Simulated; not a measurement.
**CaF2: generalised stacking fault**

These are results of DFT r2SCAN, scalar-relativistic, plane waves, PAW, not measurements. Cutoff 500 eV, Γ-centred 7×7×3 k-points, Gaussian smearing of 0.05 eV. No spin polarisation. Energies are free energies at this smearing, counted from the undisturbed cell; pressure is positive in compression.

Reference structure (as given, not relaxed at this level; it stands at -1.1 GPa):

```yaml
crystal:
  lattice:
    - [2.73125, -2.73125, 0.00000]
    - [2.73125, 0.00000, -2.73125]
    - [5.46250, 5.46250, 5.46250]
  atoms:
    - { symbol: Ca, position: [0.66667, 0.66667, 0.16668] }
    - { symbol: Ca, position: [0.00000, 0.00000, 0.83335] }
    - { symbol: Ca, position: [0.33333, 0.33333, 0.50002] }
    - { symbol: F, position: [0.66667, 0.66667, 0.41668] }
    - { symbol: F, position: [0.00000, 0.00000, 0.08335] }
    - { symbol: F, position: [0.33333, 0.33333, 0.75002] }
    - { symbol: F, position: [0.66667, 0.66667, 0.91668] }
    - { symbol: F, position: [0.00000, 0.00000, 0.58335] }
    - { symbol: F, position: [0.33333, 0.33333, 0.25002] }
```

The cut lies on the cell's a–b face, a (1 1 1) plane (indices in the standard cell, whose axes needn't be the Cartesian ones shown) of area 12.92 Å², between layers 1.58 Å apart. Vector c is tilted by f times 1·a + 0·b (length 3.863 Å) with the atoms' Cartesian places fixed: one unrelaxed fault a cell.

Task: Over the sampled range (0.0000 to 0.5000), is the undisturbed cell the lowest point?

Result: Yes, every other sampled point lies higher.

Task: Does the gap on the k-mesh survive along the scan?

Result: It is 7.99 eV at the start and stays between 5.53 and 7.99 eV.

The scan:

| f | γ (mJ/m²) |
| --- | --- |
| 0.0000 | 0 |
| 0.1000 | 168 |
| 0.2000 | 678 |
| 0.3000 | 1465 |
| 0.4000 | 2251 |
| 0.5000 | 2593 |

Cost: 6 runs of about 3.4 core-minutes in all, on Oxide Virtual Turin-like Processor (Zen 5) (shared hosts).